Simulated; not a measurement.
## NaCoO2 (R3m): the band gap by level of theory

All numbers come from a PAW code. Spin-unpolarised throughout; all numbers are computed.

Structure: NaCoO2 (R3m) from a database of computed structures, at its r2SCAN minimum. Space group R3m (No. 160), trigonal; conventional cell a = 2.865 Å, c = 15.867 Å, 9.40 Å³ an atom. Na has 6 O at 2.30–2.37 Å; Co has 6 O at 1.93 Å; O has 3 Co at 1.93 Å and 3 Na at 2.37 Å; O has 3 Co at 1.93 Å and 3 Na at 2.30 Å.

```cif
data_structure
_symmetry_space_group_name_H-M 'R3m:H'
_symmetry_Int_Tables_number 160
_cell_length_a 2.8651
_cell_length_b 2.8651
_cell_length_c 15.8671
_cell_angle_alpha 90.000
_cell_angle_beta 90.000
_cell_angle_gamma 120.000
_cell_volume 112.80
loop_
_atom_site_label
_atom_site_type_symbol
_atom_site_symmetry_multiplicity
_atom_site_Wyckoff_symbol
_atom_site_fract_x
_atom_site_fract_y
_atom_site_fract_z
_atom_site_occupancy
Na1 Na 3 a 0.00000 0.00000 0.16925 1
Co1 Co 3 a 0.66667 0.33333 0.33266 1
O1 O 3 a 0.33333 0.66667 0.06225 1
O2 O 3 a 0.33333 0.66667 0.27015 1
```

Relaxed lattice by functional, symmetry kept:

| functional | k mesh | a (Å) | c (Å) | volume (Å³/atom) |
| --- | --- | --- | --- | --- |
| PBE | 8×8×8 | 2.911 | 15.992 | 9.78 |
| r2SCAN | 10×10×10 | 2.865 | 15.867 | 9.40 |
| PBEsol | 10×10×10 | 2.873 | 15.776 | 9.40 |
| LDA | 10×10×10 | 2.839 | 15.500 | 9.02 |
| HSE06 | 6×6×6 | 2.854 | 15.934 | 9.37 |

Band edges at fixed r2SCAN geometry:
```json
{"level": "LDA", "k mesh": "10×10×10", "gap (eV)": "0.73", "kind": "indirect", "edges": "(0.323, -1/2, -1/2) → (0.161, 0.422, 0.422)", "least direct gap (eV)": "0.78", "rough cost": "4 core-seconds"}
{"level": "r2SCAN", "k mesh": "10×10×10", "gap (eV)": "1.77", "kind": "indirect", "edges": "(0.323, -1/2, -1/2) → (0.161, 0.422, 0.422)", "least direct gap (eV)": "1.85", "rough cost": "8 core-seconds"}
{"level": "HSE06", "k mesh": "8×8×8", "gap (eV)": "4.08", "kind": "indirect", "edges": "(0.323, -1/2, -1/2) → (0.161, 0.422, 0.422)", "least direct gap (eV)": "4.22", "rough cost": "4 core-minutes"}
{"level": "DDH-PBE0", "k mesh": "8×8×8", "gap (eV)": "3.04", "kind": "indirect", "edges": "(0.323, -1/2, -1/2) → (0.161, 0.422, 0.422)", "least direct gap (eV)": "3.14", "rough cost": "4 core-minutes"}
{"level": "PBE0", "k mesh": "8×8×8", "gap (eV)": "4.86", "kind": "indirect", "edges": "(0.323, -1/2, -1/2) → (0.161, 0.422, 0.422)", "least direct gap (eV)": "5.00", "rough cost": "4 core-minutes"}
```
Wave cutoffs: 420 eV, 500 eV (r2SCAN).
Points off the special ones are mesh points or PBE's searched band edges, reused at the other levels. PBE's own run along the path (1.03 eV) came before the search for the edges and missed one, so it isn't listed. Set aside, since their points miss a band edge that the other levels read or their mesh is too coarse: LC-ωPBE.
Costs come from shared machines and give only the order. The runs had 2 threads of AMD EPYC 9R45 96-Core Processor (Zen 5), with other jobs on the host.

The HSE06 gap is indirect, 4.08 eV (k = (0.323, -1/2, -1/2) to k = (0.161, 0.422, 0.422)), below the direct gap of 4.22 eV at k = (1/4, -1/2, -1/2).

All these functionals give a gap of the same kind, indirect.

r2SCAN (ground state on 8×8×8): ε∞: 6.51 along x and y, 3.39 along z. Born charges, averaged over directions: Na +1.13, Co +2.24, O -1.69 e. PBE (ground state on 8×8×8): The electronic dielectric tensor ε∞ is 8.95 along x and y, 4.11 along z. Born charges, averaged over directions: Na +1.15, Co +2.10, O -1.63 e.

On the PBEsol cell (a = 2.873 Å, c = 15.776 Å), with PBEsol: The zone-centre optical frequencies run from 170 to 576 cm⁻¹, none imaginary (the rest of the zone wasn't tested). With the long-range field the highest mode reaches 599 cm⁻¹. The clamped-ion dielectric constant comes out as 9.76 along x and y, 4.29 along z. With the ions relaxed, ε⁰ is 13.4 along x and y, 6.9 along z. Born charges, averaged over directions: Na +1.14, Co +2.03, O -1.60 to -1.57 e.

Coordinates of k points refer to the reciprocal vectors of the primitive cell of the runs.
